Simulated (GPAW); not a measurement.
# MgS (P6_3mc) in GPAW: settings compared

Aim: see how the results for MgS move with the level of theory and the settings. Levels: PBEsol, PBEsol+D3. Tasks: relaxation of cell and atoms.

All numbers are computed with GPAW 26.7.0; they aren't measurements. Logs are shortened: lines on timing, memory, paths and dates and some standing lists are left out, and cuts for length are marked. The log counts tension as positive stress, the text compression.

### 1 The structure

It takes space group P6_3mc (No. 186, hexagonal). The conventional cell has a = 4.035 Å, b = 4.035 Å, c = 6.432 Å, α = 90.00°, β = 90.00°, γ = 120.00°. Around S (site symmetry 3m) lie 4 Mg at 2.45 to 2.47 Å. Mg (site symmetry 3m) is surrounded by 4 S at 2.45 to 2.47 Å.

The cell comes from a database or a generator and needn't be the stable form of this composition.

### 2 Relaxation of cell and atoms, PBEsol

File run.py:

```python
from ase import Atoms
from ase.filters import FrechetCellFilter
from ase.io import write
from ase.optimize import BFGS
from gpaw import GPAW, PW, setup_paths

setup_paths.insert(0, '.')

atoms = Atoms(['S', 'S', 'Mg', 'Mg'],
              cell=[[4.0346224068, 0.0, 0.0],
                    [-2.0173112034, 3.494085499, 0.0],
                    [0.0, 0.0, 6.43229418]],
              scaled_positions=[[0.6666666667, 0.3333333333, 0.87924415],
                                [0.3333333333, 0.6666666667, 0.37924415],
                                [0.3333333333, 0.6666666667, 0.99575485],
                                [0.6666666667, 0.3333333333, 0.49575485]],
              pbc=True)

calc = GPAW(mode=PW(800),
            xc='PBEsol',
            kpts={'size': (5, 5, 3), 'gamma': True},
            occupations={'name': 'fermi-dirac', 'width': 0.05},
            nbands=28,
            convergence={'density': 1e-05, 'forces': 0.0001},
            maxiter=150,
            txt='gpaw.txt')
atoms.calc = calc
opt = BFGS(FrechetCellFilter(atoms), trajectory='relax.traj', logfile='-')
done = opt.run(fmax=0.02, steps=60)
calc.write('gs.gpw')
write('result.traj', atoms)
print('Converged:', done)
print('Cell:', atoms.cell.cellpar().round(4))
print('Volume:', round(atoms.get_volume(), 4))
print(atoms.get_scaled_positions().round(5))
```

Potentials or basis: PAW data sets generated in the run's folder for this functional, pw.

Launch:

```console
> gpaw-setup -f PBEsol Mg S
> OMP_NUM_THREADS=1 python run.py
```

gpaw.txt:

```text
__  _  _
 | _ |_)|_||  |
 |__||  | ||/\| - 26.7.0

Input parameters:
  mode=PW(ecut=800.0),
  convergence={'density': 1e-05, 'forces': 0.0001},
  kpts=MonkhorstPack(size=(5, 5, 3), gamma=True),
  maxiter=150,
  nbands=28,
  occupations=Occupations(name='fermi-dirac', width=0.05),
  xc=XC(name='PBEsol')

Diagonalizing LCAO Hamiltonian
Converting LCAO to pw mode

        Mg
            S

            Mg
        S

Atoms  # Å, Bohr magnetons
|   | symbol |         x |        y |        z |    initial magnetic moments |
|---|--------|-----------|----------|----------|-----------------------------|
| 0 |      S |  2.017311 | 1.164695 | 5.655557 | ( 0.0000,  0.0000,  0.0000) |
| 1 |      S | -0.000000 | 2.329390 | 2.439410 | ( 0.0000,  0.0000,  0.0000) |
| 2 |     Mg | -0.000000 | 2.329390 | 6.404988 | ( 0.0000,  0.0000,  0.0000) |
| 3 |     Mg |  2.017311 | 1.164695 | 3.188841 | ( 0.0000,  0.0000,  0.0000) |

Unit cell  # Å
| periodic |         x |        y |        z |  lengths |     angles |
|----------|-----------|----------|----------|----------|------------|
|      yes |  4.034622 | 0.000000 | 0.000000 | 4.034622 |  90.000000 |
|      yes | -2.017311 | 3.494085 | 0.000000 | 4.034622 |  90.000000 |
|      yes |  0.000000 | 0.000000 | 6.432294 | 6.432294 | 120.000000 |

Number of symmetries: 6
Symmetry operations  # r_c * U_cc + t_c -> r_c
|   | kind |            matrix            |
|---|------|------------------------------|
| 0 |  σ   |  1, 1, 0,  0,-1, 0,  0, 0, 1 |
| 1 |  E   |  1, 0, 0,  0, 1, 0,  0, 0, 1 |
| 2 |  C3  |  0, 1, 0, -1,-1, 0,  0, 0, 1 |
| 3 |  σ   |  0,-1, 0, -1, 0, 0,  0, 0, 1 |
| 4 |  σ   | -1, 0, 0,  1, 1, 0,  0, 0, 1 |
| 5 |  C3  | -1,-1, 0,  1, 0, 0,  0, 0, 1 |

BZ-sampling:
  Number of BZ points: 75
  Number of IBZ points: 12
[... 168 lines left out ...]
|         10 |        -1.429 |     2.000 |
|         11 |         1.258 |     2.000 |
|         12 |         1.258 |     2.000 |
|         13 |         1.681 |     2.000 |
[... 8 lines left out ...]
|         22 |        10.222 |     0.000 |
|         23 |        10.801 |     0.000 |
|        ... |               |           |
|         27 |        13.193 |     0.000 |

Gap: 3.266 eV
Transition (v -> c):
  (s=0, k=0, n=15, [0.00, 0.00, 0.00]) -> (s=0, k=0, n=16, [0.00, 0.00, 0.00])
No difference between direct/indirect transitions

Stress tensor  # eV/Ang^3
|        x |         y |         z |
|----------|-----------|-----------|
| 0.000738 |  0.000000 |  0.000000 |
| 0.000000 |  0.000738 | -0.000000 |
| 0.000000 | -0.000000 |  0.003062 |

Forces  # eV/Ang
|        x |       y |        z |
|----------|---------|----------|
|  0.00000 | 0.00000 | -0.04450 |  # S    0
| -0.00000 | 0.00000 | -0.04434 |  # S    1
| -0.00000 | 0.00000 |  0.04444 |  # Mg   2
|  0.00000 | 0.00000 |  0.04444 |  # Mg   3

Interpolating wave functions to new cell

        Mg
            S

            Mg
        S

Atoms  # Å, Bohr magnetons
|   | symbol |         x |        y |        z |    initial magnetic moments |
|---|--------|-----------|----------|----------|-----------------------------|
| 0 |      S |  2.017191 | 1.164626 | 5.653519 | ( 0.0000,  0.0000,  0.0000) |
| 1 |      S | -0.000000 | 2.329251 | 2.438172 | ( 0.0000,  0.0000,  0.0000) |
| 2 |     Mg | -0.000000 | 2.329251 | 6.404035 | ( 0.0000,  0.0000,  0.0000) |
| 3 |     Mg |  2.017191 | 1.164626 | 3.188685 | ( 0.0000,  0.0000,  0.0000) |

Unit cell  # Å
| periodic |         x |         y |         z |  lengths |     angles |
|----------|-----------|-----------|-----------|----------|------------|
|      yes |  4.034381 | -0.000000 | -0.000000 | 4.034381 |  90.000000 |
|      yes | -2.017191 |  3.493877 |  0.000000 | 4.034381 |  90.000000 |
|      yes | -0.000000 |  0.000000 |  6.430700 | 6.430700 | 120.000000 |

Number of symmetries: 6
Symmetry operations  # r_c * U_cc + t_c -> r_c
|   | kind |            matrix            |
|---|------|------------------------------|
| 0 |  σ   |  1, 1, 0,  0,-1, 0,  0, 0, 1 |
| 1 |  E   |  1, 0, 0,  0, 1, 0,  0, 0, 1 |
| 2 |  C3  |  0, 1, 0, -1,-1, 0,  0, 0, 1 |
| 3 |  σ   |  0,-1, 0, -1, 0, 0,  0, 0, 1 |
| 4 |  σ   | -1, 0, 0,  1, 1, 0,  0, 0, 1 |
| 5 |  C3  | -1,-1, 0,  1, 0, 0,  0, 0, 1 |

BZ-sampling:
  Number of BZ points: 75
  Number of IBZ points: 12
[... 121 lines left out ...]
convergence criteria:
- Maximum integral of absolute [dens]ity change: 1e-05 electrons / valence electron
- Maximum change in the atomic [forces] across last 2 cycles: 0.0001 eV/Ang OR
Maximum error relative to the maximum force is below inf
- Maximum [total energy] change in last 3 cyles: 0.0005 eV / valence electron
- Maximum integral of absolute [eigenst]ate change: 4e-08 eV^2 / valence electron
maximum number of iterations: 150

SCF iterations
|iter     | |      energy | eigst |  dens |force |
|---------|-|-------------|-------|-------|------|
|iter:   1| |  -18.065987 | -3.38 |       |      |
|iter:   2| |  -18.065960 | -5.48 | -3.10 |      |
|iter:   3| |  -18.065823c| -4.61 | -3.14 |      |
|iter:   4| |  -18.065823c| -6.08 | -4.07 |      |
|iter:   5| |  -18.065823c| -7.82c| -4.39 |      |
|iter:   6| |  -18.065823c| -8.78c| -5.30c|      |
|iter:   7| |  -18.065823c| -9.24c| -5.68c|-3.83 |
|iter:   8| |  -18.065823c| -9.63c| -6.44c|-4.38c|

Converged in 8 steps
Energy contributions relative to reference atoms: (reference = -32555.769322)

Energy contributions:
  Kinetic:          14.352549
  Coulomb:         -13.216182
  Zero:              0.109731
  External:          0.000000
  Xc:              -19.311921
  Entropy:          -0.000000
  Spinorbit:         0.000000
  ----------------------------
  Free energy:     -18.065823
  Extrapolated:    -18.065823

dipole moment: (0.000000, 0.000001, 12.507962)  # |e|*Ang
[... 9 lines left out ...]
|         10 |        -1.429 |     2.000 |
|         11 |         1.260 |     2.000 |
|         12 |         1.260 |     2.000 |
|         13 |         1.684 |     2.000 |
[... 8 lines left out ...]
|         22 |        10.227 |     0.000 |
|         23 |        10.805 |     0.000 |
|        ... |               |           |
|         27 |        13.193 |     0.000 |

Gap: 3.269 eV
Transition (v -> c):
  (s=0, k=0, n=15, [0.00, 0.00, 0.00]) -> (s=0, k=0, n=16, [0.00, 0.00, 0.00])
No difference between direct/indirect transitions

Stress tensor  # eV/Ang^3
|        x |        y |        z |
|----------|----------|----------|
| 0.000744 | 0.000000 | 0.000000 |
| 0.000000 | 0.000744 | 0.000000 |
| 0.000000 | 0.000000 | 0.002657 |

Forces  # eV/Ang
|        x |       y |        z |
|----------|---------|----------|
|  0.00000 | 0.00000 | -0.03684 |  # S    0
| -0.00000 | 0.00000 | -0.03683 |  # S    1
| -0.00000 | 0.00000 |  0.03684 |  # Mg   2
|  0.00000 | 0.00000 |  0.03684 |  # Mg   3

Interpolating wave functions to new cell

        Mg
            S

            Mg
        S

Atoms  # Å, Bohr magnetons
|   | symbol |         x |        y |        z |    initial magnetic moments |
|---|--------|-----------|----------|----------|-----------------------------|
| 0 |      S |  2.016371 | 1.164152 | 5.641759 | ( 0.0000,  0.0000,  0.0000) |
| 1 |      S | -0.000000 | 2.328305 | 2.431082 | ( 0.0000,  0.0000,  0.0000) |
| 2 |     Mg | -0.000000 | 2.328305 | 6.398287 | ( 0.0000,  0.0000,  0.0000) |
| 3 |     Mg |  2.016371 | 1.164152 | 3.187607 | ( 0.0000,  0.0000,  0.0000) |

Unit cell  # Å
| periodic |         x |         y |         z |  lengths |     angles |
|----------|-----------|-----------|-----------|----------|------------|
|      yes |  4.032742 | -0.000000 | -0.000000 | 4.032742 |  90.000000 |
|      yes | -2.016371 |  3.492457 | -0.000000 | 4.032742 |  90.000000 |
|      yes | -0.000000 | -0.000000 |  6.421362 | 6.421362 | 120.000000 |

Number of symmetries: 6
Symmetry operations  # r_c * U_cc + t_c -> r_c
|   | kind |            matrix            |
|---|------|------------------------------|
| 0 |  σ   |  1, 1, 0,  0,-1, 0,  0, 0, 1 |
| 1 |  E   |  1, 0, 0,  0, 1, 0,  0, 0, 1 |
| 2 |  C3  |  0, 1, 0, -1,-1, 0,  0, 0, 1 |
| 3 |  σ   |  0,-1, 0, -1, 0, 0,  0, 0, 1 |
| 4 |  σ   | -1, 0, 0,  1, 1, 0,  0, 0, 1 |
| 5 |  C3  | -1,-1, 0,  1, 0, 0,  0, 0, 1 |

BZ-sampling:
  Number of BZ points: 75
  Number of IBZ points: 12
[... 167 lines left out ...]
|         10 |        -1.428 |     2.000 |
|         11 |         1.277 |     2.000 |
|         12 |         1.277 |     2.000 |
|         13 |         1.704 |     2.000 |
[... 8 lines left out ...]
|         22 |        10.255 |     0.000 |
|         23 |        10.831 |     0.000 |
|        ... |               |           |
|         27 |        13.198 |     0.000 |

Gap: 3.288 eV
Transition (v -> c):
  (s=0, k=0, n=15, [0.00, 0.00, 0.00]) -> (s=0, k=0, n=16, [0.00, 0.00, 0.00])
No difference between direct/indirect transitions

Stress tensor  # eV/Ang^3
|         x |         y |         z |
|-----------|-----------|-----------|
|  0.000699 |  0.000000 | -0.000000 |
|  0.000000 |  0.000699 | -0.000000 |
| -0.000000 | -0.000000 |  0.000254 |

Forces  # eV/Ang
|        x |        y |        z |
|----------|----------|----------|
| -0.00000 |  0.00000 |  0.00686 |  # S    0
|  0.00000 |  0.00000 |  0.00682 |  # S    1
| -0.00000 | -0.00000 | -0.00688 |  # Mg   2
| -0.00000 |  0.00000 | -0.00689 |  # Mg   3

# Writing to gs.gpw (mode='')
```

Run time: 63 s. Hardware: 1 thread of Arm Neoverse V2, shared host; peak memory 0.25 GiB.

Results:

* Free energy: -18.0663 eV
* Relaxed volume: 22.61 Å³/atom
* Relaxed cell: a = 4.033 Å, b = 4.033 Å, c = 6.421 Å, α = 90.00°, β = 90.00°, γ = 120.00°
* Space group after relaxing (to 0.05 Å): P6_3mc (No. 186)
* Energy gained by relaxing: 0.2 meV/atom
* Ionic steps: 3
* Pressure after relaxing: -0.1 GPa
* Largest force after relaxing: 0.007 eV/Å
* Band gap on the k mesh: 3.29 eV, direct

Forces in eV/Å, atoms in the order of the input:
```
S    0.000  0.000  0.007
S    0.000  0.000  0.007
Mg   0.000  0.000 -0.007
Mg   0.000  0.000 -0.007
```

The path:
| step | energy change (eV) | largest force (eV/Å) | pressure (GPa) | volume (Å³) |
| --- | --- | --- | --- | --- |
| 1 | 0.0000 | 0.0445 | -0.24 | 90.68 |
| 2 | -0.0002 | 0.0368 | -0.22 | 90.64 |
| 3 | -0.0006 | 0.0069 | -0.09 | 90.44 |

Final structure:
```
CELL_PARAMETERS angstrom
4.03274 0.00000 0.00000
-2.01637 3.49246 0.00000
0.00000 0.00000 6.42136
ATOMIC_POSITIONS crystal
S 0.66667 0.33333 0.87859
S 0.33333 0.66667 0.37859
Mg 0.33333 0.66667 0.99641
Mg 0.66667 0.33333 0.49641
```

Levels at points of the mesh, in eV from the valence-band top:
| k point | band 14 | band 15 | band 16 | band 17 | band 18 | band 19 |
| --- | --- | --- | --- | --- | --- | --- |
| (0.00, 0.00, 0.00) | -0.15 | -0.15 | 0.00 | 3.29 | 4.57 | 7.37 |

Caveat: the real-space grid changes only in steps as the cell moves.

### 3 Relaxation of cell and atoms, PBEsol+D3

Edit run.py of step 2 so:

```diff
@@ -1,2 +1,3 @@
 from ase import Atoms
+from ase.calculators.mixing import SumCalculator
 from ase.filters import FrechetCellFilter
@@ -4,2 +5,3 @@
 from ase.optimize import BFGS
+from dftd3.ase import DFTD3
 from gpaw import GPAW, PW, setup_paths
@@ -26,3 +28,3 @@
             txt='gpaw.txt')
-atoms.calc = calc
+atoms.calc = SumCalculator([calc, DFTD3(method='pbesol', damping='d3zero')])
 opt = BFGS(FrechetCellFilter(atoms), trajectory='relax.traj', logfile='-')
```

Potentials or basis: PAW data sets generated in the run's folder for this functional, pw.

Launch:

```console
> gpaw-setup -f PBEsol Mg S
> OMP_NUM_THREADS=1 python run.py
```

It took 100 s on 1 thread of Arm Neoverse V2, shared host; peak memory 0.25 GiB.

Results (log left out):

| Property | Result |
| --- | --- |
| Free energy | -18.6995 eV |
| Relaxed volume | 22.11 Å³/atom |
| Relaxed cell | a = 4.001 Å, b = 4.001 Å, c = 6.381 Å, α = 90.00°, β = 90.00°, γ = 120.00° |
| Space group after relaxing (to 0.05 Å) | P6_3mc (No. 186) |
| Energy gained by relaxing | 2.9 meV/atom |
| Ionic steps | 5 |
| Pressure after relaxing | -0.1 GPa |
| Band gap on the k mesh | 3.40 eV, direct |
| Dispersion energy per atom | -0.160 eV |

Stress tensor (GPa, compression positive):
```
-0.12  0.00  0.00
 0.00 -0.12  0.00
 0.00  0.00  0.06
```

Step by step:
| step | energy change (eV) | largest force (eV/Å) | pressure (GPa) | volume (Å³) |
| --- | --- | --- | --- | --- |
| 1 | 0.0000 | 0.0539 | -1.55 | 90.68 |
| 2 | -0.0021 | 0.0456 | -1.42 | 90.47 |
| 3 | -0.0114 | 0.0364 | -0.03 | 88.41 |
| 4 | -0.0115 | 0.0264 | -0.07 | 88.46 |
| 5 | -0.0117 | 0.0010 | -0.06 | 88.45 |

Final structure:
```
S Mg
1.0
     4.00068    0.00000    0.00000
    -2.00034    3.46469    0.00000
     0.00000    0.00000    6.38110
S Mg
2 2
Cartesian
  2.0003 1.1549 5.6052
  0.0000 2.3098 2.4146
  0.0000 2.3098 6.3594
  2.0003 1.1549 3.1688
```

Levels at points of the mesh, in eV from the valence-band top:
| k point | band 13 | band 14 | band 15 | band 16 | band 17 | band 18 | band 19 | band 20 |
| --- | --- | --- | --- | --- | --- | --- | --- | --- |
| (0.00, 0.00, 0.00) | -0.58 | -0.14 | -0.14 | 0.00 | 3.40 | 4.65 | 7.43 | 7.43 |

Caveat: the real-space grid changes only in steps as the cell moves.
